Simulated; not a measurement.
## Ba4LiBi3O12: ¹⁷O NMR of the central transition

Cell: a computed structure from the Materials Project (it need not be an observed phase), taken as it stands.

```cif
data_Ba4LiBi3O12
_symmetry_space_group_name_H-M 'Im-3m'
_symmetry_Int_Tables_number 229
_cell_length_a 8.6376
_cell_length_b 8.6376
_cell_length_c 8.6376
_cell_angle_alpha 90.000
_cell_angle_beta 90.000
_cell_angle_gamma 90.000
loop_
_atom_site_label
_atom_site_type_symbol
_atom_site_symmetry_multiplicity
_atom_site_Wyckoff_symbol
_atom_site_fract_x
_atom_site_fract_y
_atom_site_fract_z
Ba Ba 8 c 0.2500 0.2500 0.2500
Li Li 2 a 0.0000 0.0000 0.0000
Bi Bi 6 b 0.5000 0.0000 0.0000
O9 O 12 e 0.2611 0.0000 0.0000
O15 O 12 d 0.2500 0.0000 0.5000
```

One atom of each set is listed; the run and its k-mesh use a cell of 20 atoms with edges of 7.48, 7.48, 7.48 Å.

All values are calculated (DFT, PBE, plane waves and PAW, scalar-relativistic, 420 eV cutoff, Γ-centred 4×4×4 k-points, Fermi–Dirac smearing 0.02 eV), not measured.

¹⁷O has I = 5/2 and Q = -25.58 mb (Pyykkö 2018); at 18.8 T its Larmor frequency is ν₀ = 108.6 MHz. Only the quadrupole interaction is simulated: positions count from each site's isotropic chemical shift, and J coupling is left out, as are shift anisotropy and dipolar coupling, which fast spinning averages.

**Question.** What does the ¹⁷O spectrum (fast magic-angle spinning) show for each site?

**Answer.** 

| site | first shell | C_Q (MHz) | η | P_Q (MHz) | δ_QIS (ppm) | breadth (kHz) |
| --- | --- | --- | --- | --- | --- | --- |
| O9 | 1 Bi at 2.06 Å, 1 Li at 2.26 Å, angle 180°; also 4 Ba at 3.06 Å | -9.16 | 0.00 | 9.16 | -42.7 | 9.93 |
| O15 | 2 Bi at 2.16 Å, angle 180°; also 4 Ba at 3.05 Å | -7.57 | 0.00 | 7.57 | -29.2 | 6.78 |

δ_QIS = −(ν_Q²/30ν₀²)[I(I+1) − 3/4](1 + η²/3) × 10⁶ ppm with ν_Q = 3|C_Q|/[2I(2I−1)]; it falls as 1/B₀² in ppm, and the breadth as 1/B₀ in kHz.

An axis of threefold or higher order runs through O9 and O15, so V_zz lies along it and η is zero.

The largest force is 0.3 eV/Å, so the atoms aren't at the calculated equilibrium and relaxing them would move these values. Without spin–orbit coupling the gradients at and beside Bi can be off by some per cent, at some sites by more. With a gap of 0.2 eV on this mesh, the gradients can still move by some per cent as the k-mesh gets denser.

Run time: the run behind this (20 atoms in its input) needed 28 s on one thread of Arm Neoverse V2. The command was `dft run input.yaml --threads 1 --pin off --max-ram 2560MiB --backend cpu --events-out ev --progress --plain --runs-dir out`. The host was shared, so the time is rough. The program was a development build.
